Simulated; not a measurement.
**How CdS relaxes around defects on S sites**

Host: CdS (zinc blende type, F-43m), a cell from the COD. Each run holds one defect in a supercell and relaxes the ions at the host's lattice; DFT with the program (plane waves and PAW, scalar-relativistic, PBE). Charged cells have a uniform background.

Problem. Rank the defects by the mean distance from the defect's site or atom to its neighbours, shortest first (in the host it is 2.53 Å).
A. Cl for S, cell charge +1
B. O for S, cell charge 0
C. vacancy, cell charge +2
D. Se for S, cell charge 0

Solution. B (2.26 Å), D (2.61 Å), A (2.74 Å), C (3.06 Å).

The neighbours move outwards for vacancy (+2), Cl for S (+1) and Se for S. They move inwards for O for S. The widest shell is that of vacancy (+2) (+21.1 %), the tightest that of O for S (-10.4 %).

The perfect cells hold 54 atoms, so the defects feel their images. The atoms started on their sites, so minima off the site may be missed. Runs in which the defect rebuilt its surroundings (a neighbour moved by more than 0.75 Å, or the shell split) are left out, so the table shows the tamer cases.

Time and hardware: 4 timed runs behind this (inputs of 53 to 54 atoms) took 2.5 to 4.3 min of wall time each, on 4 threads of Arm Neoverse V1 or Arm Neoverse V2. The machines were shared, and the program was a development build.
